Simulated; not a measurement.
# SnAs (Fm-3m): a single-point run

Wanted: a converged single-point run for SnAs (Fm-3m), and a check of what comes out. The structure is shown as the input types it.

The COD entry's cell or inner coordinates are ideal or old and differ from later refinements, so a difference from it is no clean test against experiment.

Method: DFT PBE, scalar-relativistic, plane waves, PAW.

1 further run of the same task is left out (it didn't finish). Runs told in other sessions of the task aren't counted.

### Step 1. The structure to begin with

It takes space group Fm-3m (No. 225, cubic). Conventional cell: a = 4.644 Å, b = 4.644 Å, c = 4.644 Å, α = 90.00°, β = 90.00°, γ = 90.00°. Around Sn (site symmetry m-3m) lie 6 As at 2.32 Å. Around As (site symmetry m-3m) lie 6 Sn at 2.32 Å.

Coordinates:

```cif
data_structure
_symmetry_space_group_name_H-M 'P 1'
_symmetry_Int_Tables_number 1
_cell_length_a 3.2836
_cell_length_b 3.2836
_cell_length_c 3.2836
_cell_angle_alpha 60.000
_cell_angle_beta 60.000
_cell_angle_gamma 60.000
_cell_volume 25.03
loop_
_atom_site_label
_atom_site_type_symbol
_atom_site_fract_x
_atom_site_fract_y
_atom_site_fract_z
_atom_site_occupancy
Sn1 Sn 0.00000 0.00000 0.00000 1
As1 As 0.50000 0.50000 0.50000 1
```

### Step 2. Input and run

input.yaml reads:

```yaml
crystal:
  lattice:
    - [0.0, 2.32182415, 2.32182415]
    - [2.32182415, 0.0, 2.32182415]
    - [2.32182415, 2.32182415, 0.0]
  atoms:
    - { symbol: Sn, position: [0.0, 0.0, 0.0] }
    - { symbol: As, position: [0.5, 0.5, 0.5] }
basis:
  ecutwfc: 420
  ecutrho_ratio: 4
kpoints:
  mp_grid: { grid: [10, 10, 10] }
hamiltonian:
  xc: pbe
scf:
  occupations: { method: gaussian, width: 0.05 }
  max_iter: 100
output:
  forces: true
  stress: true
```

Command:

```sh
dft run input.yaml --threads 4 --pin off --max-ram 7168MiB --backend cpu --events-out ev --progress --plain --runs-dir out
```

Q: Will this input give a usable result? If not, why, and what should change?

The run converged and reported no error. It gives a pressure of 203 GPa, which is large; a structure far from rest gives such values too, whatever the setting.

The structure was scaled down until the atoms press into each other. The shortest distance in the input is 2.32 Å, between atoms 1 (Sn) and 2 (As).

Remedy: use the intended lattice or bond lengths.

Timing: of two timed runs behind this (inputs of 2 atoms), the shorter needed 0.48 s of wall time and the longer 0.67 s, on 4 threads of Arm Neoverse V2. For example: PBE single point, 0.67 s. The hosts were shared, and the program was a development build.
